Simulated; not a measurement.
# Which way does BeSe + MgTe ⇌ BeTe + MgSe run?

Plane-wave DFT with scalar-relativistic PAW potentials, cutoff 420 eV, Γ-centred meshes chosen by cell and gap, Gaussian smearing with energies taken to zero width. Every cell was relaxed (cell and atoms) in a run of its own, within the symmetry of its start. Functional: PBE.

Total energies hold large constants for each element; a whole number of eV per atom of each element is taken off below, which cancels in a balanced reaction.

| compound | lowest structure computed | structures tried | V (Å³/atom) | gap on mesh (eV) | E (eV per formula unit, common shift removed) |
| --- | --- | --- | --- | --- | --- |
| BeSe | F-43m | 3 | 17.35 | 2.67 | -1.4373 |
| MgTe | P6_3mc | 5 | 34.49 | 2.37 | -1.5250 |
| BeTe | F-43m | 3 | 22.70 | 2.03 | -0.4448 |
| MgSe | P6_3mc | 5 | 26.92 | 2.56 | -2.4025 |

Task: Work out the reaction energy at 0 K.

Result: ΔE = E(BeTe) + E(MgSe) − E(BeSe) − E(MgTe) = 0.115 eV, or 11 kJ per mole of reaction (29 meV/atom). The left side is lower: Be takes Se and Mg takes Te. Pauling's electronegativities (Mg 1.31, Be 1.57; Se 2.55, Te 2.1) would pair Mg with Se, the most ionic bond; the result goes the other way, so matching of sizes, lattice energies or covalent bonding outweigh it. All four are computed as solids; where they are solids at ordinary conditions entropy changes little. A lower structure that wasn't tried would shift the value, and mixed crystals may lie lower than either side. This functional puts MgSe lowest in P6_3mc, which isn't its usual phase at room temperature.

Spin-orbit coupling is left out, which matters for the bands of heavy elements.

Time and hardware: 4 timed runs behind this (PBE cell relaxation; inputs of 2 to 4 atoms) took 1.2 to 67 s of wall time each, on 1 to 4 threads of various Arm Neoverse and Intel Xeon processors. Launch command of the longest: `dft run input.yaml --threads 1 --pin off --max-ram 2560MiB --backend cpu --events-out ev --progress --plain --runs-dir out`. The hosts were shared, so the times are rough. The program was a development build.
